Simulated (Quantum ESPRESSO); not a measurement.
BaO2: dielectric tensor and Born charges under several settings

```
Ba O
1.0
    -1.90080    1.90080    3.38930
     1.90080   -1.90080    3.38930
     1.90080    1.90080   -3.38930
Ba O
1 2
Direct
  0.00000 0.00000 0.00000
  0.60930 0.60930 0.00000
  0.39070 0.39070 0.00000
```

All runs used Quantum ESPRESSO 7.5; k mesh 8 × 8 × 8, shifted; given cell; no spin polarisation; cutoff 612 eV; occupations smeared at first, fixed for the response.

```csv
level,potentials,pressure (GPa),ε∞ (diagonal),Born charge of atom 1 (e)
LDA,GBRV 1.5 LDA,-3.6,"3.56, 3.56, 3.86",2.90
PBEsol,GBRV 1.5 PBEsol,-0.3,"3.57, 3.57, 3.86",2.92
WC,GBRV 1.5 PBE,0.1,"3.58, 3.58, 3.88",2.92
BLYP,GBRV 1.5 PBE,8.8,"3.40, 3.40, 3.75",2.90
AM05,GBRV 1.5 PBE,?,?,?
```

Question: What stands in the row left open?

Answer: Pressure 1.0 GPa; ε∞ 3.56, 3.56, 3.83; Born charge of atom 1 2.93 e.

Caveats: the potentials were made for another functional, which shifts forces and pressure (some runs); the cell is more than 3 GPa from zero pressure, which shifts response properties (some runs).

For the row left open. Caveat: the potentials were made for another functional, which shifts forces and pressure.

Timing: 5 timed runs behind this (inputs of 3 atoms) needed 12 to 14 min of wall time each (median 13 min), on one thread of Intel Xeon at 2.5 GHz (Skylake/Cascade Lake). The hosts were shared with other jobs.
